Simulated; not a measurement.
# CaF2: rattled cells

Aim: for CaF2, see what random moves of the atoms cost.

Computed with an electronic-structure code (DFT PBE, scalar-relativistic, plane waves, PAW, unless a step's input says otherwise).

### 1 The structure to begin with

It takes space group Fm-3m (No. 225, cubic). The conventional cell has a = 5.462 Å, b = 5.462 Å, c = 5.462 Å, α = 90.00°, β = 90.00°, γ = 90.00°. Ca (site symmetry m-3m) has 8 F at 2.37 Å in its first shell of neighbours. Around F (site symmetry -43m) lie 4 Ca at 2.37 Å.

As a file:

```cif
data_structure
_symmetry_space_group_name_H-M 'P 1'
_symmetry_Int_Tables_number 1
_cell_length_a 5.4625
_cell_length_b 5.4625
_cell_length_c 5.4625
_cell_angle_alpha 90.000
_cell_angle_beta 90.000
_cell_angle_gamma 90.000
_cell_volume 163.00
loop_
_atom_site_label
_atom_site_type_symbol
_atom_site_fract_x
_atom_site_fract_y
_atom_site_fract_z
_atom_site_occupancy
Ca1 Ca 0.00000 0.50000 0.50000 1
Ca2 Ca 0.50000 0.00000 0.50000 1
Ca3 Ca 0.50000 0.50000 0.00000 1
Ca4 Ca 0.00000 0.00000 0.00000 1
F1 F 0.25000 0.25000 0.25000 1
F2 F 0.75000 0.75000 0.25000 1
F3 F 0.75000 0.25000 0.75000 1
F4 F 0.25000 0.75000 0.75000 1
F5 F 0.75000 0.75000 0.75000 1
F6 F 0.25000 0.25000 0.75000 1
F7 F 0.25000 0.75000 0.25000 1
F8 F 0.75000 0.25000 0.25000 1
```

No relaxation comes first: the listed cell is the starting point.

### 2 The reference cell

The reference gives a free energy of -13759.2150 eV, pressure 2.18 GPa, largest force 0.000 eV/Å and gap on the mesh 7.30 eV. It was computed beforehand with the settings of the runs below.

### 3 Setting up rattled cells

All atoms are moved at random with no net shift, in some cells together with a random strain.

### 4 rms move = 0.056 Å

Input file input.yaml:

```yaml
crystal:
  lattice:
    - [5.4625, 0.0, 0.0]
    - [0.0, -5.4625, 0.0]
    - [0.0, 0.0, -5.4625]
  atoms:
    - { symbol: Ca, position: [-0.001813459, 0.498563158, 0.5017106564] }
    - { symbol: Ca, position: [0.4976502668, 0.0044487747, 0.4962743458] }
    - { symbol: Ca, position: [0.5034800411, 0.485458909, 0.0002502737] }
    - { symbol: Ca, position: [0.0036251586, 0.0004548928, 0.0036057242] }
    - { symbol: F, position: [0.2438464181, 0.2563680373, 0.2544949573] }
    - { symbol: F, position: [0.7330849857, 0.7444120237, 0.2614376686] }
    - { symbol: F, position: [0.7529133673, 0.246937722, 0.7409172735] }
    - { symbol: F, position: [0.254133288, 0.7500094109, 0.746474796] }
    - { symbol: F, position: [0.7596189168, 0.7475344985, 0.7511098136] }
    - { symbol: F, position: [0.2520640067, 0.2526188829, 0.7453081063] }
    - { symbol: F, position: [0.249281266, 0.7513343576, 0.2487046022] }
    - { symbol: F, position: [0.7521157439, 0.2618593327, 0.2497117824] }
basis:
  ecutwfc: 420
kpoints:
  mp_grid: { grid: [4, 4, 4] }
hamiltonian:
  xc: pbe
scf:
  occupations: { method: gaussian, width: 0.05 }
output:
  forces: true
  stress: true
  eigenvalues: true
```

Launch:

```console
> dft run input.yaml --threads 2 --pin off --max-ram 5120MiB --backend cpu --events-out ev --progress --plain --runs-dir out
```

What it wrote (excerpt; [...] marks lines left out):

```text
Warning: RAYON_NUM_THREADS=2 ignored (pool sized by the plan → 2); use --threads N
[...]
Pseudopotentials: kind: paw
Pseudopotential: Ca, paw, valence charge 10, recommended cutoff 420 eV (normal), Ca.paw
Pseudopotential: F, paw, valence charge 7, recommended cutoff 420 eV (normal), F.paw
Functional definition: PBE
[...]
Crystal: 12 atoms, lattice volume = 162.995 Å³
Basis set: ecut = 420 eV, 3191 PW (Γ), exchange–correlation on 80×80×80 points (8 copies of the dense FFT grid, shifted against one another)
Bands: 60, of which v1, the nominal top of the filled ones, is band 48 counted from 1 (47 counted from 0)
Symmetry: 1 space group operations
Space group: P1 (ITA 1), of the structure as read, at distance tolerance 5.5e-5 Å
k-points: 36 of 64 (time reversal used)
[...]
SCF iter   1: F=—  HF=-13759.101947 eV  |F-HF|=—  |Δ(HF+E_count)|=         —  Δρ=5.39e-4  dr2=1.46e-4  ethr=1.77e-3  ⟨swp⟩=10.2  Hψ=10613  notcnv=0  defer=4
[...]
SCF iter   6: F=-13759.104293 eV  HF=-13759.104293 eV  |F-HF|=1.22e-8  |Δ(HF+E_count)|=   1.82e-7  Δρ=5.88e-6  dr2=3.94e-8  ethr=1.04e-10  ⟨swp⟩=9.6  Hψ=8309  notcnv=0
[...]
SCF converged after 6 iterations
Free energy (F): -13759.104293 eV
[...]
E sigma→0 (E₀):  -13759.104293 eV
Fermi energy:    7.007082 eV
[...]
--- Forces (eV/Å), atoms counted from 1 ---
  atom   1  Ca     0.07862436    -0.37492136    -0.03821883
  atom   2  Ca     0.03991967     0.32459761    -0.16432919
  atom   3  Ca    -0.11830361    -0.67509332     0.15607520
  atom   4  Ca    -0.10977949     0.24625716     0.16650386
  atom   5  F      0.18570985     0.21796972     0.22627855
  atom   6  F      0.36573244    -0.27738193     0.30409900
  atom   7  F     -0.03889807     0.08366408    -0.27734669
  atom   8  F      0.07107383    -0.06266658    -0.13008268
[...]
--- Stress (GPa, compression-positive) ---
        2.493399       0.189263      -0.231659
        0.189263       2.359768       0.305478
       -0.231659       0.305478       2.436227
  P = ⅓ Tr σ = 2.4298 GPa (24.298 kbar)
--- Band table (eV; the first three rows and the last of 36) ---
[...]
```

Run time: 18 s. Hardware: 2 threads of Arm Neoverse V1, shared host; peak memory 0.51 GiB.

### 5 At rms move = 0.091 Å

Input file input.yaml:

```yaml
crystal:
  lattice:
    - [5.4625, 0.0, 0.0]
    - [0.0, -5.4625, 0.0]
    - [0.0, 0.0, -5.4625]
  atoms:
    - { symbol: Ca, position: [-0.014236971, 0.5216785088, 0.4985403064] }
    - { symbol: Ca, position: [0.4988500237, -0.0114007287, 0.4903174436] }
    - { symbol: Ca, position: [0.5013173771, 0.4856079749, 0.0224776979] }
    - { symbol: Ca, position: [0.0153970375, -0.0004512536, 0.0054374166] }
    - { symbol: F, position: [0.2468331686, 0.2586581504, 0.2555090242] }
    - { symbol: F, position: [0.7387162664, 0.7479908784, 0.2397968613] }
    - { symbol: F, position: [0.7489682228, 0.2323986767, 0.7439960147] }
    - { symbol: F, position: [0.257382281, 0.7401257969, 0.7489802154] }
    - { symbol: F, position: [0.7476637399, 0.7566232359, 0.7387100006] }
    - { symbol: F, position: [0.249871676, 0.2620669899, 0.7434506004] }
    - { symbol: F, position: [0.2533589951, 0.7509031204, 0.2620401258] }
    - { symbol: F, position: [0.755878183, 0.2557986501, 0.2507442931] }
basis:
  ecutwfc: 420
kpoints:
  mp_grid: { grid: [4, 4, 4] }
hamiltonian:
  xc: pbe
scf:
  occupations: { method: gaussian, width: 0.05 }
output:
  forces: true
  stress: true
  eigenvalues: true
```

Launch:

```console
> dft run input.yaml --threads 2 --pin off --max-ram 5120MiB --backend cpu --events-out ev --progress --plain --runs-dir out
```

What it wrote (excerpt; [...] marks lines left out):

```text
Warning: RAYON_NUM_THREADS=2 ignored (pool sized by the plan → 2); use --threads N
[...]
[... 4 set-up lines as earlier in the session ...]
[...]
Crystal: 12 atoms, lattice volume = 162.995 Å³
Basis set: ecut = 420 eV, 3191 PW (Γ), exchange–correlation on 80×80×80 points (8 copies of the dense FFT grid, shifted against one another)
Bands: 60, of which v1, the nominal top of the filled ones, is band 48 counted from 1 (47 counted from 0)
[... 2 set-up lines as earlier in the session ...]
k-points: 36 of 64 (time reversal used)
[...]
SCF iter   6: F=-13758.886304 eV  HF=-13758.886304 eV  |F-HF|=1.52e-8  |Δ(HF+E_count)|=   2.46e-7  Δρ=7.10e-6  dr2=5.67e-8  ethr=1.04e-10  ⟨swp⟩=9.8  Hψ=8235  notcnv=0
[...]
SCF converged after 6 iterations
Free energy (F): -13758.886304 eV
[...]
E sigma→0 (E₀):  -13758.886304 eV
Fermi energy:    7.113061 eV
[...]
--- Forces (eV/Å), atoms counted from 1 ---
  atom   1  Ca     0.36943385     0.85229852    -0.48120647
  atom   2  Ca     0.05578266    -0.69409789    -0.76635498
  atom   3  Ca    -0.13002334    -0.13746715     1.20317210
  atom   4  Ca    -0.34912051    -0.23812627     0.63786740
  atom   5  F      0.02598647     0.29139859     0.11614272
  atom   6  F      0.40063819    -0.25258730     0.04572324
  atom   7  F      0.06559184    -0.42637689    -0.26122875
  atom   8  F     -0.18391797    -0.39836312    -0.33898224
[...]
--- Stress (GPa, compression-positive) ---
        2.948516      -0.225976      -0.556975
       -0.225976       2.981628       0.215141
       -0.556975       0.215141       2.606448
  P = ⅓ Tr σ = 2.8455 GPa (28.455 kbar)
--- Band table (eV; the first three rows and the last of 36) ---
[...]
```

Run time: 18 s. Hardware: 2 threads of Arm Neoverse V1, shared host; peak memory 0.51 GiB.

### 6 rms move = 0.471 Å

Input file input.yaml:

```yaml
crystal:
  lattice:
    - [5.4021420055, -0.0665317615, -0.0050384909]
    - [0.0665317615, -5.5242135776, 0.2214259785]
    - [0.0050384909, 0.2214259785, -5.5658379717]
  atoms:
    - { symbol: Ca, position: [-0.0162606669, 0.618346618, 0.4529319411] }
    - { symbol: Ca, position: [0.5257120469, -0.1249715068, 0.5206058785] }
    - { symbol: Ca, position: [0.4991829488, 0.4635860912, 0.04461269] }
    - { symbol: Ca, position: [-0.0096597331, -0.0018165936, -0.0216113103] }
    - { symbol: F, position: [0.2320602444, 0.2271288458, 0.2436899184] }
    - { symbol: F, position: [0.7408730805, 0.7203056209, 0.2014551863] }
    - { symbol: F, position: [0.8461240687, 0.2010711247, 0.7585998665] }
    - { symbol: F, position: [0.2181399082, 0.7623082024, 0.7064480334] }
    - { symbol: F, position: [0.687577104, 0.752138719, 0.8345556302] }
    - { symbol: F, position: [0.2559587758, 0.2722751231, 0.8199805931] }
    - { symbol: F, position: [0.2503650752, 0.7679200655, 0.2733299766] }
    - { symbol: F, position: [0.7699271475, 0.3417076898, 0.1654015962] }
basis:
  ecutwfc: 420
kpoints:
  mp_grid: { grid: [4, 4, 4] }
hamiltonian:
  xc: pbe
scf:
  occupations: { method: gaussian, width: 0.05 }
output:
  forces: true
  stress: true
  eigenvalues: true
```

Launch:

```console
> dft run input.yaml --threads 2 --pin off --max-ram 5120MiB --backend cpu --events-out ev --progress --plain --runs-dir out
```

What it wrote (excerpt; [...] marks lines left out):

```text
Warning: RAYON_NUM_THREADS=2 ignored (pool sized by the plan → 2); use --threads N
[...]
[... 4 set-up lines as earlier in the session ...]
[...]
Crystal: 12 atoms, lattice volume = 165.809 Å³
Basis set: ecut = 420 eV, 3233 PW (Γ), exchange–correlation on 80×80×80 points (8 copies of the dense FFT grid, shifted against one another)
Bands: 60, of which v1, the nominal top of the filled ones, is band 48 counted from 1 (47 counted from 0)
[... 2 set-up lines as earlier in the session ...]
k-points: 36 of 64 (time reversal used)
[...]
SCF iter   8: F=-13750.600568 eV  HF=-13750.600568 eV  |F-HF|=2.90e-8  |Δ(HF+E_count)|=   1.29e-7  Δρ=7.30e-6  dr2=5.58e-8  ethr=1.04e-10  ⟨swp⟩=10.2  Hψ=7958  notcnv=0
[...]
SCF converged after 8 iterations
Free energy (F): -13750.600568 eV
[...]
E sigma→0 (E₀):  -13750.600568 eV
Fermi energy:    6.950424 eV
[...]
--- Forces (eV/Å), atoms counted from 1 ---
  atom   1  Ca     0.03553297     4.89660331    -1.24501298
  atom   2  Ca    -0.77502027    -3.65837309    -0.58916532
  atom   3  Ca    -6.71383578    -1.69459044     3.81214301
  atom   4  Ca     2.08546926     0.30564219    -2.69259993
  atom   5  F      0.41578892    -0.44835441    -1.50924212
  atom   6  F      0.19776427    -4.09082513    -2.48268829
  atom   7  F     -3.20391377    -1.44005700     4.05831856
  atom   8  F      0.19165936    -0.11721098    -1.71514469
[...]
--- Stress (GPa, compression-positive) ---
       28.579040       3.146885     -10.410758
        3.146885      14.185562      -4.152975
      -10.410758      -4.152976      23.340710
  P = ⅓ Tr σ = 22.0351 GPa (220.351 kbar)
--- Band table (eV; the first three rows and the last of 36) ---
[...]
```

Wall time 19 s (2 threads of Arm Neoverse V1, shared host); peak memory 0.52 GiB.

### 7 rms move = 0.301 Å

Input file input.yaml:

```yaml
crystal:
  lattice:
    - [5.3434683804, -0.1302326478, 0.2678691138]
    - [0.1302326478, -5.6604629638, -0.2175125037]
    - [-0.2678691138, -0.2175125037, -5.8388608378]
  atoms:
    - { symbol: Ca, position: [0.0044450798, 0.4400753056, 0.4632326827] }
    - { symbol: Ca, position: [0.527267898, -0.0155785658, 0.5311981421] }
    - { symbol: Ca, position: [0.445277192, 0.4927002306, -0.0303609011] }
    - { symbol: Ca, position: [0.0085709472, -0.0078977732, -0.0309609646] }
    - { symbol: F, position: [0.2742558623, 0.2973759019, 0.2469432802] }
    - { symbol: F, position: [0.7891270668, 0.7864991244, 0.2739634647] }
    - { symbol: F, position: [0.7424773264, 0.2481010562, 0.8121234105] }
    - { symbol: F, position: [0.2766874799, 0.7856586527, 0.7420739246] }
    - { symbol: F, position: [0.6594405626, 0.7713483424, 0.7656352121] }
    - { symbol: F, position: [0.2348381926, 0.2270125314, 0.7446853112] }
    - { symbol: F, position: [0.2859455308, 0.7294208377, 0.257877632] }
    - { symbol: F, position: [0.7516668615, 0.2452843562, 0.2235888055] }
basis:
  ecutwfc: 420
kpoints:
  mp_grid: { grid: [4, 4, 4] }
hamiltonian:
  xc: pbe
scf:
  occupations: { method: gaussian, width: 0.05 }
output:
  forces: true
  stress: true
  eigenvalues: true
```

Launch:

```console
> dft run input.yaml --threads 2 --pin off --max-ram 5120MiB --backend cpu --events-out ev --progress --plain --runs-dir out
```

What it wrote (excerpt; [...] marks lines left out):

```text
Warning: RAYON_NUM_THREADS=2 ignored (pool sized by the plan → 2); use --threads N
[...]
[... 4 set-up lines as earlier in the session ...]
[...]
Crystal: 12 atoms, lattice volume = 175.832 Å³
Basis set: ecut = 420 eV, 3441 PW (Γ), exchange–correlation on 72×80×80 points (8 copies of the dense FFT grid, shifted against one another)
Bands: 60, of which v1, the nominal top of the filled ones, is band 48 counted from 1 (47 counted from 0)
[... 1 set-up line as earlier in the session ...]
Space group: P1 (ITA 1), of the structure as read, at distance tolerance 5.6e-5 Å
k-points: 36 of 64 (time reversal used)
[...]
SCF iter   7: F=-13755.329746 eV  HF=-13755.329746 eV  |F-HF|=5.25e-8  |Δ(HF+E_count)|=   1.16e-7  Δρ=7.97e-6  dr2=8.46e-8  ethr=1.04e-10  ⟨swp⟩=8.8  Hψ=9374  notcnv=0
[...]
SCF converged after 7 iterations
Free energy (F): -13755.329746 eV
[...]
E sigma→0 (E₀):  -13755.329746 eV
Fermi energy:    6.330883 eV
[...]
--- Forces (eV/Å), atoms counted from 1 ---
  atom   1  Ca    -0.49297751    -1.45992388     0.90286948
  atom   2  Ca    -1.81143844    -3.03667481     4.84644767
  atom   3  Ca     1.27114744     0.17528056    -1.14185019
  atom   4  Ca     0.19290899     1.03613224    -1.92422590
  atom   5  F     -0.60021927     1.38985213    -0.09849680
  atom   6  F      0.17155552     0.60053994    -0.27436203
  atom   7  F     -0.45058703    -0.65774733     2.02966496
  atom   8  F     -4.14599876     0.52261452    -0.01946349
[...]
--- Stress (GPa, compression-positive) ---
       10.616823       3.209099      -3.567123
        3.209099       5.223329      -5.779252
       -3.567122      -5.779253       1.748155
  P = ⅓ Tr σ = 5.8628 GPa (58.628 kbar)
--- Band table (eV; the first three rows and the last of 36) ---
[...]
```

It took 20 s on 2 threads of Arm Neoverse V1, shared host; peak memory 0.53 GiB.

### 8 Results of the scan

Collected from the runs (energy zero: the undisturbed cell):

```tsv
rms move (Å)	ΔE (meV/atom)	largest force (eV/Å)	shortest distance (Å)	pressure (GPa)	gap on the mesh (eV)
0.000	0.0	0.00	2.37	2.2	7.30
0.056	9.2	0.70	2.28	2.4	7.18
0.091	27.4	1.22	2.25	2.8	6.94
0.301	323.8	7.26	1.82	5.9	5.34
0.471	717.9	8.98	1.75	22.0	4.38
```

### 9 Outcome

```
      quantity                                     value
costliest cell  717.9 meV/atom at an rms move of 0.471 Å
```

**Reading.** The cost runs from 9.2 to 717.9 meV/atom. Energy over the square of the rms move lies between 3.0 and 3.6 eV/Å² per atom; a harmonic solid under isotropic random moves would keep it roughly constant, while strain and close contacts change it. The gap on the mesh stays between 4.38 and 7.30 eV.
